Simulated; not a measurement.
Level of theory: DFT PBE, scalar-relativistic, plane waves, PAW. Settings: cutoff 420 eV, Γ-centred meshes spaced at most about 0.3 Å⁻¹, and about 0.25 Å⁻¹ or finer for metals (2π included), Gaussian smearing. No spin polarisation.

Temperature and zero-point effects are left out.

Compare these two cells of Y2Cl3, each relaxed at this level.

A.

Space group P6_3/mmc (No. 194). a = 3.573 Å, b = 3.573 Å, c = 23.145 Å, α = 90.00°, β = 90.00°, γ = 120.00°
```tsv
atom	site	symmetry	x	y	z
Y	4f	3m.	0.3333	0.6667	0.1622
Cl	2b	-6m2	0.0000	0.0000	0.2500
Cl	4f	3m.	0.3333	0.6667	0.9149
```

B.

Space group C2/m (No. 12). a = 15.989 Å, b = 3.852 Å, c = 10.435 Å, α = 90.00°, β = 120.47°, γ = 90.00°
| atom | site | symmetry | x | y | z |
| --- | --- | --- | --- | --- | --- |
| Y | 4i | m | 0.8620 | 0.0000 | 0.7098 |
| Y | 4i | m | 0.0840 | 0.5000 | 0.9529 |
| Cl | 4i | m | 0.0414 | 0.0000 | 0.7405 |
| Cl | 4i | m | 0.7225 | 0.5000 | 0.1183 |
| Cl | 4i | m | 0.1626 | 0.5000 | 0.5055 |

Problem. Which would you expect to be lower, and how large is the difference?

Solution. B is lower, by 232 meV/atom. A has space group P6_3/mmc (No. 194), 25.6 Å³/atom and no gap on its mesh; B has space group C2/m (No. 12), 27.7 Å³/atom and a gap of 0.79 eV. Counting Cl atoms around Y (those within 1.25 times the shortest such distance or 1.15 times the sum of covalent radii; a slash parts the counts of unlike sites), A has Y 6 and B has Y 4/5. Origin: A, invented; B, reached from a Materials Project cell.

Weakly bound directions are ill-defined at this level, which has no dispersion term (P6_3/mmc), and this can change margins and order among such cells. Kohn–Sham gaps at this level usually fall short of measured ones. Cells relaxed within their symmetry can be saddle points.
